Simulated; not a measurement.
TiAu: frozen-core PAW against all-electron methods

```
Ti Au
1.0
     3.27894    0.00000    0.00000
     0.00000    3.27894    0.00000
     0.00000    0.00000    3.27894
Ti Au
1 1
Direct
  0.50000 0.50000 0.50000
  0.00000 0.00000 0.00000
```

Atom numbers follow the list: Ti1, Au2.

The cell is the one relaxed in the Materials Project (mp-11259), not relaxed further here; entries there can be hypothetical.

Other magnetic orders may lie lower; this is the state that the run reached.

Spin–orbit coupling is left out, though it moves levels of the heavy atoms by tenths of an eV or more.

All numbers are computed: DFT, PBEsol, PAW with the program's default frozen-core files, scalar-relativistic; DFT, PBEsol, all-electron PAW with datasets made for the crystal, scalar-relativistic; DFT, PBEsol, all-electron LAPW, scalar-relativistic.

For PAW: a Γ-centred 10×10×10 k mesh, Fermi–Dirac smearing of 0.03 eV, cutoff 420 eV, spin-polarised from start moments Ti1 1 μB; the PAW files were made with PBE, and the program remakes their frozen cores for this functional. The crystal-made all-electron datasets (AE datasets) take a cutoff of 260 eV at this cell. LAPW targets a basis error of 0.5 meV/atom. The runs share mesh, smearing and spin set-up. Plane-wave (PAW) pressures include the program's estimate of the Pulay term.

Stress and pressure are positive in compression.

Levels count from the Fermi level.

```tsv
quantity	PAW	AE datasets	LAPW
pressure (GPa)	-6.59	-6.60	-6.60
moment of the cell (μB)	1.020	1.024	1.024
highest filled spin-up level at X (eV)	-1.121	-1.126	-1.126
lowest empty spin-up level at X (eV)	0.086	0.087	0.087
highest filled spin-up level at R (eV)	-1.973	-1.973	-1.973
lowest empty spin-up level at R (eV)	1.733	1.726	1.727
highest filled spin-up level at Γ (eV)	?	-0.086	-0.085
lowest empty spin-up level at Γ (eV)	1.718	1.721	1.720
```

Q: Fill in "PAW" for the row "highest filled spin-up level at Γ (eV)".

A: -0.081.

Cost: 3 timed runs behind this (inputs of 2 atoms) took 22 to 96 s of wall time each, on one thread of Arm Neoverse V1. Launch command: `dft run input.yaml --threads 1 --pin off --max-ram 3072MiB --backend cpu --events-out ev --progress --plain --runs-dir out`. The hosts were shared, and the program was a development build.
